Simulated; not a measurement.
Energy ranking of Rb₂P₃ structures

Level of theory: DFT PBE, scalar-relativistic, plane waves, PAW. All cells share a 420 eV cutoff and Γ-centred k meshes spaced at most 0.3 Å⁻¹ (0.19 for metals, 2π included).

These are static lattice energies at zero pressure. The comparison covers the computed candidates alone. The k mesh leaves about 4 meV/atom of noise in metals. No run is spin-polarised.

```json
{"#": "1", "started from": "database cell", "space group": "Fmmm (No. 69)", "atoms": "10", "V (Å³/atom)": "33.1", "ΔE (meV/atom)": "0", "gap on mesh (eV)": "0.75"}
{"#": "2", "started from": "A-type sesquioxide type, changed", "space group": "P-3m1 (No. 164)", "atoms": "5", "V (Å³/atom)": "28.0", "ΔE (meV/atom)": "588", "gap on mesh (eV)": "0.00"}
{"#": "3", "started from": "tetradymite type, changed", "space group": "R-3m (No. 166)", "atoms": "5", "V (Å³/atom)": "28.3", "ΔE (meV/atom)": "598", "gap on mesh (eV)": "0.00"}
```

The lowest structure: Space group Fmmm (No. 69), orthorhombic, a = 9.095 Å, b = 9.790 Å, c = 14.875 Å. Around Rb on Wyckoff site h (2 atoms of the primitive cell) lie 10 P at 3.47–3.62 Å; Rb on Wyckoff site f (2 atoms of the primitive cell) is coordinated by 8 P at 3.62–3.68 Å; around P on Wyckoff site n (4 atoms of the primitive cell) lie 2 P at 2.17–2.18 Å; P on Wyckoff site i (2 atoms of the primitive cell) has 2 P at 2.18 Å. Its energy against the elements is -0.464 eV/atom. Formation energies are uncorrected and refer to the lowest elemental structures computed at the same level.

```
Rb P
1.0
     0.00000    4.89518    7.43727
     4.54730    0.00000    7.43727
     4.54730    4.89518    0.00000
Rb P
4 6
Direct
  0.72340 0.27660 0.72340
  0.27660 0.72340 0.27660
  0.25000 0.25000 0.25000
  0.75000 0.75000 0.75000
  0.72043 0.13346 0.27957
  0.86654 0.27957 0.13346
  0.27957 0.86654 0.72043
  0.13346 0.72043 0.86654
  0.85299 0.85299 0.14701
  0.14701 0.14701 0.85299
```

The second: Space group P-3m1 (No. 164), trigonal, a = 3.707 Å, c = 11.769 Å. Rb is coordinated by 3 P at 3.32 Å, 3 P at 3.58 Å, 6 Rb at 3.71 Å and 1 P at 3.82 Å; around P on Wyckoff site a (1 atom of the primitive cell) lie 6 Rb at 3.32 Å and 6 P at 3.71 Å; P on Wyckoff site d (2 atoms of the primitive cell) is coordinated by 3 P at 2.35 Å.

(1) Which structure would take over first under pressure, if all were incompressible?

Results:

(1) Number 2, P-3m1 (No. 164), has the least ΔE/ΔV: 588 meV/atom over 33.11 − 28.01 Å³/atom, about 18 GPa. This crude estimate ignores compression.

Cost: 7 of the runs behind this took 4.5 s to 3.6 min of wall time each (median 62 s), on 1 to 2 threads of Arm Neoverse V2 (where recorded). Launch command of the longest: `dft run input.yaml --threads 1 --pin off --max-ram 2560MiB --backend cpu --events-out ev --progress --plain --runs-dir out`. Some hosts were shared with other jobs. The program was a development build.
